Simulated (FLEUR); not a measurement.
# ScF3 under changes of volume

One of the cells (16.150 Å³/atom); the others are scaled copies at fixed shape and fractional positions:

```
Sc F
1.0
     4.01245    0.00000    0.00000
     0.00000    4.01245    0.00000
     0.00000    0.00000    4.01245
Sc F
1 3
Direct
  0.00000 0.00000 0.00000
  0.00000 0.00000 0.50000
  0.00000 0.50000 0.00000
  0.50000 0.00000 0.00000
```

* Program: FLEUR MaX-R8.1 (later development tree)
* Functional: PBEsol
* Potentials or basis: all-electron
* Basis: FLAPW
* Kmax: 5.08 1/bohr
* k mesh: 7 × 7 × 7
* Occupations: fermi-dirac, width 0.05 eV
* Spin: no spin polarisation

```csv
volume (Å³/atom),energy over the lowest point (meV/atom),gap on the mesh (eV)
15.181,23.29,6.63
15.504,10.72,6.52
15.827,3.13,6.42
16.150,0.00,6.32
16.473,0.64,6.21
16.796,?,?
17.119,12.59,6.01
```

**Question.** What does the run at 16.796 Å³/atom give?

**Answer.** Energy over the lowest point 4.91 meV/atom; gap on the mesh 6.11 eV.

Worked out: A Birch-Murnaghan fit of order 3 (a polynomial in V^(-2/3)) to the other rows has its minimum at 16.25 Å³/atom with B0 = V·E''(V) = 96 GPa and B' = 4.3. It gives 5.03 meV/atom at 16.796 Å³/atom, against the run's 4.91. A straight line through the other rows of the gap, of slope -5.15 eV per unit of ln V, gives 6.11 eV, against the run's 6.11.

Energies are extrapolated to zero smearing.

Caveats: an odd mesh through Γ misses points on the zone boundary, where band edges often lie.

Timing: 7 timed runs behind this (PBEsol equation of state; inputs of 4 atoms) took 18 to 23 s of wall time each (median 19 s), on 4 MPI ranks of AMD EPYC 9R45 (Zen 5). Launch command: `inpgen -f crystal.txt -profile fastHighL; mpirun -n 4 fleur_MPI -pe_per_kpt 1`. The hosts were shared, so the times are rough.
